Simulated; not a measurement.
**Cd₅B₃ClO₉: ¹⁷O NMR of the central transition**

Cell: a COD entry, its atoms then relaxed with PBE in this cell.

Space group Cm (No. 8); a = 8.1720, b = 16.0610, c = 3.4741 Å, β = 99.29°.

| site | Wyckoff | site symmetry | x | y | z |
| --- | --- | --- | --- | --- | --- |
| Cd1 | 4b | 1 | 0.1377 | 0.8719 | 0.4336 |
| Cd3 | 4b | 1 | 0.5128 | 0.1758 | 0.0877 |
| Cd5 | 2a | m | 0.7128 | 0.0000 | 0.6899 |
| B6 | 2a | m | 0.3789 | 0.0000 | 0.0262 |
| B7 | 4b | 1 | 0.3295 | 0.6984 | 0.6630 |
| Cl | 2a | m | 0.9508 | 0.0000 | 0.2884 |
| O10 | 4b | 1 | 0.3002 | 0.9238 | 0.9805 |
| O12 | 2a | m | 0.5498 | 0.0000 | 0.1257 |
| O13 | 4b | 1 | 0.6914 | 0.1467 | 0.6534 |
| O15 | 4b | 1 | 0.4837 | 0.3197 | 0.8747 |
| O17 | 4b | 1 | 0.3172 | 0.7707 | 0.4448 |

One atom of each set is listed; the run and its k-mesh use a cell of 18 atoms with edges of 9.01, 9.01, 3.47 Å.

Level of theory: DFT, PBE, plane waves and PAW, scalar-relativistic, 420 eV cutoff, Γ-centred 4×4×7 k-points, Fermi–Dirac smearing 0.02 eV.

¹⁷O has I = 5/2 and Q = -25.58 mb (Pyykkö 2018); at 18.8 T its Larmor frequency is ν₀ = 108.6 MHz. Only the quadrupole interaction is simulated: positions count from each site's isotropic chemical shift, and J coupling is left out, as are shift anisotropy and dipolar coupling, which fast spinning averages.

Problem. What does the ¹⁷O spectrum (fast magic-angle spinning) show for each site?

Solution. 

```
site                                                   first shell  C_Q (MHz)     η  P_Q (MHz)  δ_QIS (ppm)  breadth (kHz)
 O10                            1 B at 1.38 Å, 3 Cd at 2.29–2.37 Å       3.05  0.77       3.34        -5.66           1.40
 O12       1 B at 1.38 Å, 2 Cd at 2.17–2.18 Å; also 2 Cd at 2.84 Å       5.14  0.28       5.21        -13.8           3.43
 O13                            1 B at 1.40 Å, 3 Cd at 2.30–2.36 Å       2.72  0.99       3.14        -5.02           1.19
 O15                            1 B at 1.38 Å, 3 Cd at 2.29–2.43 Å       4.53  0.39       4.64        -11.0           2.75
 O17  1 B at 1.38 Å, 2 Cd at 2.19–2.34 Å; also 2 Cd at 2.67–3.01 Å       3.31  0.85       3.69        -6.93           1.69
```

δ_QIS = −(ν_Q²/30ν₀²)[I(I+1) − 3/4](1 + η²/3) × 10⁶ ppm with ν_Q = 3|C_Q|/[2I(2I−1)]; it falls as 1/B₀² in ppm, and the breadth as 1/B₀ in kHz.

At O12 V_zz stands upright on the plane through its three neighbours (within 1°).

At this cell the PBE pressure is 5 GPa, so with PBE the cell would grow if it were relaxed. Without spin–orbit coupling (the program notes it for Cd) the gradients can shift by some per cent, and by up to a factor of two, as the program warns.

The run behind this (18 atoms in its input) needed 8 min of wall time on one thread of Intel Xeon Platinum 8375C (Ice Lake). Command: `dft run input.yaml --threads 1 --pin off --max-ram 3072MiB --backend cpu --events-out ev --progress --plain --runs-dir out`. The host was shared, so the time is rough. The program was a development build.
